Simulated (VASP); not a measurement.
# BPO4 (I-4) in VASP: a series of runs, part 2 of 2

VASP 6.6.1.

**4. Band structure, PBE**

Contents of INCAR:

```
ALGO = Normal
EDIFF = 1E-6
ENCUT = 520
GGA = PE
ISIF = 2
ISMEAR = -1
LASPH = T
LCHARG = F
LREAL = F
LWAVE = F
NBANDS = 25
NELM = 60
PREC = Accurate
SIGMA = 0.05
```

Contents of KPOINTS:

```
k-points
0
Gamma
  9 9 9
```

Contents of POSCAR:

```
BPO4
1.0
   -2.1660000000      2.1660000000      3.3200000000
    2.1660000000     -2.1660000000      3.3200000000
    2.1660000000      2.1660000000     -3.3200000000
P O B
1 4 1
Direct
    0.0000000000      0.0000000000      0.0000000000
    0.0070000000      0.6090000000      0.8780000000
    0.8710000000      0.9930000000      0.6020000000
    0.7310000000      0.1290000000      0.1220000000
    0.3910000000      0.2690000000      0.3980000000
    0.7500000000      0.2500000000      0.5000000000
```

Contents of KPOINTS_OPT:

```
path GXYSGZS1NPY1Z,XP
10
line-mode
reciprocal
 0.0000000000  0.0000000000  0.0000000000  G
 0.0000000000  0.0000000000  0.5000000000  X

 0.0000000000  0.0000000000  0.5000000000  X
-0.2128191682  0.2128191682  0.5000000000  Y

-0.2128191682  0.2128191682  0.5000000000  Y
-0.3564095841  0.3564095841  0.3564095841  S

-0.3564095841  0.3564095841  0.3564095841  S
 0.0000000000  0.0000000000  0.0000000000  G

 0.0000000000  0.0000000000  0.0000000000  G
 0.5000000000  0.5000000000 -0.5000000000  Z

 0.5000000000  0.5000000000 -0.5000000000  Z
 0.3564095841  0.6435904159 -0.3564095841  S1

 0.3564095841  0.6435904159 -0.3564095841  S1
 0.0000000000  0.5000000000  0.0000000000  N

 0.0000000000  0.5000000000  0.0000000000  N
 0.2500000000  0.2500000000  0.2500000000  P

 0.2500000000  0.2500000000  0.2500000000  P
 0.5000000000  0.5000000000 -0.2128191682  Y1

 0.5000000000  0.5000000000 -0.2128191682  Y1
 0.5000000000  0.5000000000 -0.5000000000  Z

 0.0000000000  0.0000000000  0.5000000000  X
 0.2500000000  0.2500000000  0.2500000000  P
```

Potentials or basis: VASP PAW PBE potentials, release 54 (P, O, B).

Run with:

```
$ cat potpaw_PBE.54/P/POTCAR potpaw_PBE.54/O/POTCAR potpaw_PBE.54/B/POTCAR > POTCAR
$ mpirun -np 1 vasp_std > vasp.out
```

OUTCAR:

```text
EDIFF = 1E-6
   ENCUT = 520
   GGA = PE
   ISIF = 2
   ISMEAR = -1
   LASPH = T
   LREAL = F
   NELM = 60
   PREC = Accurate

 ion  position               nearest neighbor table
   1  0.000  0.000  0.000-   2 1.54   4 1.54   5 1.54   3 1.54
   2  0.007  0.609  0.878-   6 1.44   1 1.54
   3  0.871  0.993  0.602-   6 1.44   1 1.54
   4  0.731  0.129  0.122-   6 1.44   1 1.54
   5  0.391  0.269  0.398-   6 1.44   1 1.54
   6  0.750  0.250  0.500-   3 1.44   2 1.44   4 1.44   5 1.44
[... 880 lines left out ...]
  -------------------------------------------------------------------------------------
  Total        3.0746266      3.0746266      2.7979788     -0.0000000      0.0000000      0.0000000
  in kB       79.0656760     79.0656760     71.9515279     -0.0000002      0.0000000      0.0000000
  external PRESSURE =      76.6942933 kB  Pullay stress =       0.0000000 kB

 VOLUME and BASIS-vectors are now :
 -----------------------------------------------------------------------------
  energy-cutoff  :      520.00
  volume of cell :       62.30
      direct lattice vectors                 reciprocal lattice vectors
    -2.166000000  2.166000000  3.320000000     0.000000000  0.230840259  0.150602410
     2.166000000 -2.166000000  3.320000000     0.230840259  0.000000000  0.150602410
     2.166000000  2.166000000 -3.320000000     0.230840259  0.230840259  0.000000000

 POSITION                                       TOTAL-FORCE (eV/Angst)
 -----------------------------------------------------------------------------------
      0.00000      0.00000      0.00000         0.000000     -0.000000      0.000000
      3.20568      0.59782     -0.86984         0.898998      0.429694      1.018443
      1.56818      1.03968      4.18984        -0.429694      0.898998     -1.018443
     -1.03968      1.56818      2.45016        -0.898998     -0.429694      1.018443
      0.59782      1.12632      0.86984         0.429694     -0.898998     -1.018443
      0.00000      2.16600      1.66000         0.000000     -0.000000      0.000000
 -----------------------------------------------------------------------------------
    total drift:                               -0.000001     -0.000000     -0.000001

  FREE ENERGIE OF THE ION-ELECTRON SYSTEM (eV)
  ---------------------------------------------------
  free  energy   TOTEN  =       -45.6127300835 eV

  energy  without entropy=      -45.6127300835  energy(sigma->0) =      -45.61273008
```

OSZICAR:

```text
N       E                     dE             d eps       ncg     rms          rms(c)
DAV:   1     0.165664375936E+03    0.16566E+03   -0.17474E+04  5258   0.120E+03
DAV:   2    -0.414800185325E+02   -0.20714E+03   -0.19960E+03  6848   0.291E+02
DAV:   3    -0.504325867138E+02   -0.89526E+01   -0.89160E+01  6981   0.601E+01
[... 20 lines left out ...]
DAV:   9    -0.219949985324E+05   -0.17999E-06     5244
       N       E                     dE             ncg
DAV:   1     0.922446079096E+05   -0.54399E+04      250
DAV:   2     0.912257721108E+05   -0.10188E+04      344
DAV:   3     0.911798523913E+05   -0.45920E+02      313
DAV:   4     0.911794406239E+05   -0.41177E+00      316
DAV:   5     0.911794348965E+05   -0.57274E-02      324
DAV:   6     0.911794347756E+05   -0.12090E-03      308
DAV:   7     0.911794347724E+05   -0.31903E-05      340
DAV:   8     0.911794347723E+05   -0.78406E-07      228
```

Run time: 3.1 min. Hardware: 1 thread of AMD EPYC 9R45 (Zen 5), shared host; peak memory 0.32 GiB.

Results:

```
Free energy             : -45.6127 eV
Pressure                : 7.7 GPa
Largest force           : 1.425 eV/Å
Band gap on the k mesh  : 7.48 eV, indirect (least direct gap 7.68 eV)
Band gap along the path : 7.47 eV, indirect (least direct gap 7.68 eV)
```

Forces on the atoms (eV/Å):
```
P    0.000  0.000  0.000
O    0.899  0.430  1.018
O   -0.430  0.899 -1.018
O   -0.899 -0.430  1.018
O    0.430 -0.899 -1.018
B    0.000  0.000  0.000
```

Levels at the corners of the path, in eV from the valence-band top:
```csv
point,band 13,band 14,band 15,band 16,band 17,band 18,band 19,band 20
Γ,-1.23,-1.06,-0.21,-0.21,7.47,8.47,10.53,10.53
X,-0.88,-0.60,-0.20,-0.11,9.40,9.71,9.90,10.74
X,-0.88,-0.60,-0.20,-0.11,9.40,9.71,9.90,10.74
Y,-0.99,-0.83,-0.30,-0.20,9.28,9.65,9.94,10.62
Y,-0.99,-0.83,-0.30,-0.20,9.28,9.65,9.94,10.62
S,-1.39,-1.24,-0.27,-0.13,9.10,9.49,10.20,10.56
S,-1.39,-1.24,-0.27,-0.13,9.10,9.49,10.20,10.56
Γ,-1.23,-1.06,-0.21,-0.21,7.47,8.47,10.53,10.53
Γ,-1.23,-1.06,-0.21,-0.21,7.47,8.47,10.53,10.53
Z,-2.07,-2.04,0.00,0.00,9.55,9.55,10.01,10.02
Z,-2.07,-2.04,0.00,0.00,9.55,9.55,10.01,10.02
S1,-1.39,-1.24,-0.27,-0.13,9.10,9.49,10.20,10.56
S1,-1.39,-1.24,-0.27,-0.13,9.10,9.49,10.20,10.56
N,-1.47,-0.78,-0.37,-0.04,8.88,9.71,10.19,10.59
N,-1.47,-0.78,-0.37,-0.04,8.88,9.71,10.19,10.59
P,-0.99,-0.66,-0.34,-0.24,9.42,9.48,9.96,10.40
P,-0.99,-0.66,-0.34,-0.24,9.42,9.48,9.96,10.40
Y1,-0.99,-0.83,-0.30,-0.20,9.28,9.65,9.94,10.62
Y1,-0.99,-0.83,-0.30,-0.20,9.28,9.65,9.94,10.62
Z,-2.07,-2.04,0.00,0.00,9.55,9.55,10.01,10.02
X,-0.88,-0.60,-0.20,-0.11,9.40,9.71,9.90,10.74
P,-0.99,-0.66,-0.34,-0.24,9.42,9.48,9.96,10.40
```

Caveat: forces of over 1 eV/Å show positions far from the minimum, so gaps and moduli don't describe the material at rest.

**5. Band structure, PBE**

POSCAR is that of step 4.

Contents of INCAR.step1:

```
SYSTEM = BPO4
PREC     = Accurate       ! precision mode
ENCUT    = 500            ! plane-wave cutoff, eV
EDIFF    = 1E-7           ! SCF threshold, eV
ISMEAR   = -1             ! smearing method
SIGMA    = 0.05           ! smearing width, eV
LREAL    = .FALSE.        ! projectors in reciprocal space
LASPH    = .TRUE.         ! aspherical terms in the spheres
NELM     = 80             ! most SCF steps
ALGO     = Fast           ! electronic algorithm
ISIF     = 2              ! what is computed and relaxed
LWAVE    = .FALSE.        ! write WAVECAR
LCHARG   = .TRUE.         ! write CHGCAR
GGA      = PE             ! functional
NBANDS   = 25             ! bands
```

Contents of KPOINTS.step1:

```
regular mesh
0
G
  9 9 9
  0 0 0
```

Contents of INCAR.step2:

```
SYSTEM = BPO4
PREC     = Accurate       ! precision mode
ENCUT    = 500            ! plane-wave cutoff, eV
EDIFF    = 1E-7           ! SCF threshold, eV
ISMEAR   = 0              ! smearing method
SIGMA    = 0.05           ! smearing width, eV
LREAL    = .FALSE.        ! projectors in reciprocal space
LASPH    = .TRUE.         ! aspherical terms in the spheres
NELM     = 80             ! most SCF steps
ALGO     = Fast           ! electronic algorithm
ISIF     = 2              ! what is computed and relaxed
LWAVE    = .FALSE.        ! write WAVECAR
LCHARG   = .FALSE.        ! write CHGCAR
GGA      = PE             ! functional
NBANDS   = 25             ! bands
ICHARG   = 11             ! starting density
```

Contents of KPOINTS.step2:

```
path GXYSGZS1NPY1Z,XP
15
line-mode
reciprocal
 0.0000000000  0.0000000000  0.0000000000  G
 0.0000000000  0.0000000000  0.5000000000  X

 0.0000000000  0.0000000000  0.5000000000  X
-0.2128191682  0.2128191682  0.5000000000  Y

-0.2128191682  0.2128191682  0.5000000000  Y
-0.3564095841  0.3564095841  0.3564095841  S

-0.3564095841  0.3564095841  0.3564095841  S
 0.0000000000  0.0000000000  0.0000000000  G

 0.0000000000  0.0000000000  0.0000000000  G
 0.5000000000  0.5000000000 -0.5000000000  Z

 0.5000000000  0.5000000000 -0.5000000000  Z
 0.3564095841  0.6435904159 -0.3564095841  S1

 0.3564095841  0.6435904159 -0.3564095841  S1
 0.0000000000  0.5000000000  0.0000000000  N

 0.0000000000  0.5000000000  0.0000000000  N
 0.2500000000  0.2500000000  0.2500000000  P

 0.2500000000  0.2500000000  0.2500000000  P
 0.5000000000  0.5000000000 -0.2128191682  Y1

 0.5000000000  0.5000000000 -0.2128191682  Y1
 0.5000000000  0.5000000000 -0.5000000000  Z

 0.0000000000  0.0000000000  0.5000000000  X
 0.2500000000  0.2500000000  0.2500000000  P
```

Potentials or basis: VASP PAW PBE potentials, release 54 (P, O, B).

Run with:

```
$ cat potpaw_PBE.54/P/POTCAR potpaw_PBE.54/O/POTCAR potpaw_PBE.54/B/POTCAR > POTCAR
$ cp INCAR.step1 INCAR
$ cp KPOINTS.step1 KPOINTS
$ mpirun -np 1 vasp_std > vasp.out
$ cp INCAR.step2 INCAR
$ cp KPOINTS.step2 KPOINTS
$ mpirun -np 1 vasp_std > vasp.out
```

OUTCAR:

```text
SYSTEM = BPO4
   PREC = Accurate
   ENCUT = 500
   EDIFF = 1E-7
   ISMEAR = 0
   LREAL = .FALSE.
   LASPH = .TRUE.
   NELM = 80
   ISIF = 2
   GGA = PE
   ICHARG = 11

 ion  position               nearest neighbor table
   1  0.000  0.000  0.000-   2 1.54   4 1.54   5 1.54   3 1.54
   2  0.007  0.609  0.878-   6 1.44   1 1.54
   3  0.871  0.993  0.602-   6 1.44   1 1.54
   4  0.731  0.129  0.122-   6 1.44   1 1.54
   5  0.391  0.269  0.398-   6 1.44   1 1.54
   6  0.750  0.250  0.500-   3 1.44   2 1.44   4 1.44   5 1.44

[... 875 lines left out ...]
  -------------------------------------------------------------------------------------
  Total        2.8464064      2.8464064      2.7214151     -0.0000000      0.0000000      0.0000000
  in kB       73.1968703     73.1968703     69.9826516     -0.0000001      0.0000000      0.0000000
  external PRESSURE =      72.1254641 kB  Pullay stress =       0.0000000 kB

 VOLUME and BASIS-vectors are now :
 -----------------------------------------------------------------------------
  energy-cutoff  :      500.00
  volume of cell :       62.30
      direct lattice vectors                 reciprocal lattice vectors
    -2.166000000  2.166000000  3.320000000     0.000000000  0.230840259  0.150602410
     2.166000000 -2.166000000  3.320000000     0.230840259  0.000000000  0.150602410
     2.166000000  2.166000000 -3.320000000     0.230840259  0.230840259  0.000000000

 POSITION                                       TOTAL-FORCE (eV/Angst)
 -----------------------------------------------------------------------------------
      0.00000      0.00000      0.00000         0.000000      0.000000      0.000000
      3.20568      0.59782     -0.86984         0.868438      0.094933      0.980384
      1.56818      1.03968      4.18984        -0.094933      0.868438     -0.980384
     -1.03968      1.56818      2.45016        -0.868438     -0.094933      0.980384
      0.59782      1.12632      0.86984         0.094933     -0.868438     -0.980384
      0.00000      2.16600      1.66000         0.000000     -0.000000      0.000000
 -----------------------------------------------------------------------------------
    total drift:                               -0.000001     -0.000000     -0.000001

  FREE ENERGIE OF THE ION-ELECTRON SYSTEM (eV)
  ---------------------------------------------------
  free  energy   TOTEN  =       -45.7906349861 eV

  energy  without entropy=      -45.7906349861  energy(sigma->0) =      -45.79063499
```

OUTCAR.step1:

```text
SYSTEM = BPO4
   PREC = Accurate
   ENCUT = 500
   EDIFF = 1E-7
   ISMEAR = -1
   LREAL = .FALSE.
   LASPH = .TRUE.
[... 911 lines left out ...]
     -1.03968      1.56818      2.45016        -0.898117     -0.430498      1.017942
      0.59782      1.12632      0.86984         0.430498     -0.898117     -1.017942
      0.00000      2.16600      1.66000         0.000000     -0.000000     -0.000000
 -----------------------------------------------------------------------------------
    total drift:                               -0.000001     -0.000000     -0.000001

  FREE ENERGIE OF THE ION-ELECTRON SYSTEM (eV)
  ---------------------------------------------------
  free  energy   TOTEN  =       -45.6112516165 eV

  energy  without entropy=      -45.6112516165  energy(sigma->0) =      -45.61125162
```

Wall time 4.9 min (1 thread of AMD EPYC 9R45 (Zen 5), shared host); peak memory 0.3 GiB.

What came out:

* Band gap on the k mesh: 7.48 eV, indirect (least direct gap 7.68 eV)
* Band gap along the path: 7.47 eV, indirect (least direct gap 7.68 eV)

Levels at the corners of the path, in eV from the valence-band top:
```csv
point,band 13,band 14,band 15,band 16,band 17,band 18,band 19,band 20
Γ,-1.23,-1.06,-0.21,-0.21,7.47,8.47,10.53,10.53
X,-0.88,-0.60,-0.20,-0.11,9.40,9.71,9.90,10.74
X,-0.88,-0.60,-0.20,-0.11,9.40,9.71,9.90,10.74
Y,-0.99,-0.83,-0.30,-0.20,9.28,9.65,9.94,10.62
Y,-0.99,-0.83,-0.30,-0.20,9.28,9.65,9.94,10.62
S,-1.39,-1.24,-0.27,-0.13,9.10,9.49,10.20,10.56
S,-1.39,-1.24,-0.27,-0.13,9.10,9.49,10.20,10.56
Γ,-1.23,-1.06,-0.21,-0.21,7.47,8.47,10.53,10.53
Γ,-1.23,-1.06,-0.21,-0.21,7.47,8.47,10.53,10.53
Z,-2.07,-2.04,0.00,0.00,9.55,9.55,10.01,10.02
Z,-2.07,-2.04,0.00,0.00,9.55,9.55,10.01,10.02
S1,-1.39,-1.24,-0.27,-0.13,9.10,9.49,10.20,10.56
S1,-1.39,-1.24,-0.27,-0.13,9.10,9.49,10.20,10.56
N,-1.47,-0.78,-0.37,-0.04,8.88,9.71,10.19,10.59
N,-1.47,-0.78,-0.37,-0.04,8.88,9.71,10.19,10.59
P,-0.99,-0.66,-0.34,-0.24,9.42,9.48,9.96,10.40
P,-0.99,-0.66,-0.34,-0.24,9.42,9.48,9.96,10.40
Y1,-0.99,-0.83,-0.30,-0.20,9.28,9.65,9.94,10.62
Y1,-0.99,-0.83,-0.30,-0.20,9.28,9.65,9.94,10.62
Z,-2.07,-2.04,0.00,0.00,9.55,9.55,10.01,10.02
X,-0.88,-0.60,-0.20,-0.11,9.40,9.71,9.90,10.74
P,-0.99,-0.66,-0.34,-0.24,9.42,9.48,9.96,10.40
```

Caveat: the log is that of the step along the path at fixed density, whose energy, stress, charges and moments have no meaning. PBE gaps usually lie below the measured ones, often by a third to a half.

**6. Overview**

| potentials or basis | cutoff (eV) | gap on the mesh (eV) |
| --- | --- | --- |
| VASP PAW PBE potentials, release 64 (P_h, O_h, B_h) | 900 | 7.50 |
| VASP PAW PBE potentials, release 64 (P, O_s, B_s) | 400 | 7.45 |
| VASP PAW PBE potentials, release 54 (P, O, B) | 520 | 7.48 |
| VASP PAW PBE potentials, release 54 (P, O, B) | 500 | 7.48 |

Alike in all rows: task band structure; level PBE; no spin polarisation; cell as given; k mesh 9 × 9 × 9; smearing fermi-dirac 0.05 eV.

Caveats: the cutoff is under 1.25 times the usual one of these potentials, so pressure, stress and relaxed cells hold a basis-set (Pulay) error (some runs); forces of over 1 eV/Å show positions far from the minimum, so gaps and moduli don't describe the material at rest (some runs).

Absolute energies hang on the potentials; compare differences alone.
